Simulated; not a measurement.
**InGaP₂: zone-centre modes**

All numbers below come from DFT PBEsol, scalar-relativistic, plane waves, PAW. The runs took a 420 eV cutoff, a Γ-centred 12×12×12 mesh and Gaussian smearing (0.05 eV). No spin polarisation.

The undisturbed cell (relaxed at this level; it needn't be the usual structure):

```
CELL_PARAMETERS angstrom
1.99950 1.15441 6.56187
-1.99950 1.15441 6.56187
0.00000 -2.30882 6.56187
ATOMIC_POSITIONS crystal
In 0.50071 0.50071 0.50071
Ga 0.00006 0.00006 0.00006
P 0.11936 0.11936 0.11936
P 0.62986 0.62986 0.62986
```

Harmonic modes by finite displacements of 0.02 Å, without the LO–TO term.

Task: At this geometry, is the structure stable against these modes?

Result: Yes: no mode is imaginary beyond 10 cm⁻¹, and only the three translations lie near zero.

Task: List the wavenumbers in cm⁻¹.

Result: 0, 0, 0, 62, 62, 194, 314, 314, 323, 325, 325, 352.

Cost: 1 run of about 5.7 core-minutes, on Intel Xeon 6975P-C (Granite Rapids) (shared hosts).